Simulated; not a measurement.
Calculated 69Ga nuclear quadrupole resonance for AlGaN2

Cell: a Materials Project structure (computed, not necessarily an observed phase), atoms as given.

```
CELL_PARAMETERS angstrom
3.14088 0.00000 0.00000
0.00000 3.14088 0.00000
0.00000 0.00000 4.42384
ATOMIC_POSITIONS crystal
Al 0.50000 0.50000 0.50000
Ga 0.00000 0.00000 0.00000
N 0.50000 0.00000 0.73826
N 0.00000 0.50000 0.26174
```

Sites (sets of like atoms) are named by element and the number of their first atom in this list.

All values are calculated (DFT, PBE, plane waves and PAW (field gradients read without the response of the frozen cores, which leaves them typically 4 to 6 % off), scalar-relativistic, 420 eV cutoff, Γ-centred 9×9×6 k-points, Fermi–Dirac smearing 0.02 eV), not measured.

69Ga: I = 3/2, Q = 171.0 mb (year-2017 value). Static lattice, zero field.

(1) At which frequencies do the 69Ga NQR lines lie?

(2) And for ⁷¹Ga (I = 3/2, Q = 107.0 mb) on Ga?

## Answers

(1) For I = 3/2 there is one line, ν = (|C_Q|/2)(1 + η²/3)^½.

```json
{"site": "Ga", "atoms": "2", "V_zz (10²¹ V/m²)": "-0.96", "C_Q (MHz)": "-3.97", "η": "0.00", "line frequencies (MHz)": "1.99"}
```

(2) C_Q scales with Q to -2.49 MHz, with lines at 1.24 MHz.

An axis of threefold or higher order runs through Ga, so V_zz lies along it and η is zero.

At this cell the PBE pressure is 5 GPa, so with PBE the cell would grow if it were relaxed. The entry's cell may itself be off.

The run behind this (4 atoms in its input) took 5.5 s on one thread of Intel Xeon Platinum 8259CL (Skylake/Cascade Lake), with a peak memory of 0.41 GiB. Command: `dft run input.yaml --threads 1 --pin off --max-ram 3072MiB --backend cpu --events-out ev --progress --plain --runs-dir out`. The host was shared, and the program was a development build.
